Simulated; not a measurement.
SrAlGeH:

```xyz
4
Lattice="4.2658 0.0000 0.0000 -2.1329 3.6943 0.0000 0.0000 0.0000 4.9673" Properties=species:S:1:pos:R:3 pbc="T T T"
Sr    0.0000    2.4629    0.0229
Ge    2.1329    1.2314    2.7881
Al    0.0000    0.0000    2.2753
H     0.0000    0.0000    0.5228
```

The cell comes from a database or a generator and needn't be the stable form of this composition.

```yaml
Program: an electronic-structure code
Task: single point
Functional: PBE
Potentials_or_basis: built-in PAW
Cutoff: "420 eV (not typed: the program's choice for these potentials)"
k_mesh: 7 × 7 × 6
Occupations: fermi-dirac, width 0.05 eV
Spin: no spin polarisation
```

On this cell: pressure 0.1 GPa; largest force 0.045 eV/Å; band gap on the k mesh 0.70 eV, indirect (least direct gap 1.35 eV).

The same run follows on a disturbed copy (atoms moved at random, drawn with an rms of 0.05 Å):

```
Sr Ge Al H
1.0
     4.26579    0.00000    0.00000
    -2.13290    3.69428    0.00000
     0.00000    0.00000    4.96727
Sr Ge Al H
1 1 1 1
Direct
  0.34712 0.67804 0.00140
  0.67034 0.33584 0.56116
  0.99609 0.99917 0.45421
  0.98775 0.99032 0.10030
```

**Question.** What changes?

**Answer.** The energy moves by +3.7 meV/atom; pressure 0.2 GPa; largest force 0.263 eV/Å; band gap on the k mesh 0.69 eV, indirect (least direct gap 1.30 eV).

Forces on the atoms (eV/Å):
```
Sr  -0.179 -0.170 -0.047
Ge  -0.185 -0.088 -0.035
Al   0.231  0.124  0.003
H    0.133  0.134  0.079
```

Stress tensor (GPa, compression positive):
```
 0.32  0.02 -0.15
 0.02  0.17 -0.17
-0.15 -0.17  0.04
```

Caveats: odd divisions of the mesh miss points on the zone boundary, where band edges often lie, so the gap on the mesh can be too wide.

A k mesh can miss the band edges.

Timing: of two timed runs behind this (PBE single point; inputs of 4 atoms), the shorter took 1.6 s of wall time and the longer 5.5 s, on 2 threads of Intel Xeon 6975P-C (Granite Rapids). Launch command: `dft run input.yaml --threads 2 --pin off --max-ram 5120MiB --backend cpu --events-out ev --progress --plain --runs-dir out`. The hosts were shared, and the program was a development build.
